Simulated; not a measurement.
All-electron card of SrAlSiH

```yaml
crystal:
  lattice:
    - [4.22939, 0.00000, 0.00000]
    - [-2.11470, 3.66276, 0.00000]
    - [0.00000, 0.00000, 4.96478]
  atoms:
    - { symbol: Sr, position: [0.00000, 0.00000, 0.00018] }
    - { symbol: Al, position: [0.66667, 0.33333, 0.46043] }
    - { symbol: Si, position: [0.33333, 0.66667, 0.55473] }
    - { symbol: H, position: [0.66667, 0.33333, 0.10765] }
```

Atom numbers follow the list: Sr1, Al2, Si3, H4.

Conventional cell: a = 4.229 Å, b = 4.229 Å, c = 4.965 Å, α = 90.00°, β = 90.00°, γ = 120.00°. Sr (atom 1) has 3 H at 2.50 Å as nearest neighbours. Around Al (atom 2) lie 1 H at 1.75 Å. Si (atom 3) is surrounded by 3 Al at 2.49 Å. Around H (atom 4) lie 1 Al at 1.75 Å.

Structure from Materials Project entry mp-570485 (possibly hypothetical), not relaxed further.

Methods: DFT, PBE, all-electron LAPW, scalar-relativistic; DFT, PBE, PAW with the program's default frozen-core files, scalar-relativistic; DFT, PBE, all-electron PAW with datasets made for the crystal, scalar-relativistic.

For LAPW: a Γ-centred 7×7×5 k mesh, Fermi–Dirac smearing of 0.02 eV, basis error target 1 meV/atom, no spin polarisation. PAW takes a cutoff of 420 eV at this cell. The crystal-made all-electron datasets (AE datasets) take a cutoff of 240 eV at this cell. The runs share mesh, smearing and spin set-up. Values come from LAPW unless marked.

No spin–orbit coupling: at heavy atoms the gradients can be off by tens of per cent for that reason.

- Band gap: 0.64 eV, indirect from A (0, 0, 0.5) to M (0.5, 0, 0)
- Stress xx, yy, zz (compression positive): -0.01, -0.01, -0.18 GPa
- Largest force: 0.022 eV/Å on H4
- Smallest direct gap on the path: 1.27 eV
- Löwdin charges (with 0.27 e of the cell spilling out of the atomic basis, so their sizes and signs hang on that basis): Sr1 1.73, Al2 -0.23, Si3 -0.88, H4 -0.35 e
- Bader charges (from the PAW run): Sr1 +1.37, Al2 +1.72, Si3 -2.27, H4 -0.82 e
- Field gradients Vzz (crystal-made datasets): Sr1 2.57 (η = 0.00), Al2 1.81 (η = 0.00), Si3 -1.11 (η = 0.00), H4 0.40 (η = 0.00) in 10²¹ V/m²
- Volume per atom: 19.23 Å³
- Pressure at this cell: -0.07 GPa

Cost: 3 timed runs behind this (inputs of 4 atoms) needed 33 to 59 s of wall time each, on one thread (processor not recorded). Launch command: `dft run input.yaml --threads 1 --pin off --max-ram 3072MiB --backend cpu --events-out ev --progress --plain --runs-dir out`. The program was a development build.
